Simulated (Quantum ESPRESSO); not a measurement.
# TiAu under changes of volume

One of the cells (17.228 Å³/atom); the others are scaled copies at fixed shape and fractional positions:

```xyz
2
Lattice="3.2540 0.0000 0.0000 0.0000 3.2540 0.0000 0.0000 0.0000 3.2540" Properties=species:S:1:pos:R:3 pbc="T T T"
Au    0.0000    0.0000    0.0000
Ti    1.6270    1.6270    1.6270
```

Measurements of this composition are mostly on another form, of space group No. 51.

* Program: Quantum ESPRESSO 7.5
* Functional: LDA
* Potentials or basis: GBRV 1.5 LDA
* Cutoff: 612 eV
* Density cutoff: 4898 eV
* k mesh: 8 × 8 × 8
* Occupations: fermi-dirac, width 0.05 eV
* Spin: no spin polarisation

```tsv
volume (Å³/atom)	energy over the lowest point (meV/atom)	pressure (GPa)
16.194	0.00	-0.2
16.538	4.34	-3.7
16.883	15.62	-6.7
17.228	33.10	-9.4
17.572	55.97	-11.8
17.917	83.67	-13.9
18.261	?	?
```

**Question.** What does the run at 18.261 Å³/atom give?

**Answer.** Energy over the lowest point 115.59 meV/atom; pressure -15.7 GPa.

Worked out: A Birch-Murnaghan fit of order 3 (a polynomial in V^(-2/3)) to the other rows has its minimum at 16.17 Å³/atom, just outside them, with B0 = V·E''(V) = 173 GPa and B' = 4.8. It gives 115.54 meV/atom at 18.261 Å³/atom, against the run's 115.59, and -dE/dV = -15.7 GPa, against -15.7.

Energies are extrapolated to zero smearing.

Cost: 7 timed runs behind this (LDA single point; inputs of 2 atoms) took 20 to 27 s of wall time each (median 25 s), on 2 MPI ranks of Arm Neoverse N1. Launch command: `OMP_NUM_THREADS=1 mpirun -n 2 pw.x -nk 2 -in pw.in > pw.out`. The hosts were shared with other jobs, which can slow a run.
